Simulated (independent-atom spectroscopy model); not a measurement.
k-ratios are calculated against notional pure-element standards by Monte Carlo with 8000 tracks; absorption is included, secondary fluorescence is not, and H to Be give no line.

Problem. At 5 keV and take-off angle 52.5° a compound of density 7.19 g/cm³ gives the k-ratios Nb Lα 0.882, Al Kα 0.108. It holds only these elements. What is its simplest formula?

Solution. The composition follows by iterating the matrix correction: Nb₃Al, with mass fractions Nb 91.2 %, Al 8.8 %. The matrix corrections, mass fraction over k-ratio, are Nb 1.03, Al 0.82; the escaping fractions of the generated X-rays are Nb 0.98, Al 0.95.

Run: 0.19 s of CPU time on 1 thread of Intel(R) Xeon(R) Processor @ 2.60GHz (shared host), peak memory 0.87 GiB. The time includes the standards where they had not yet been cached.
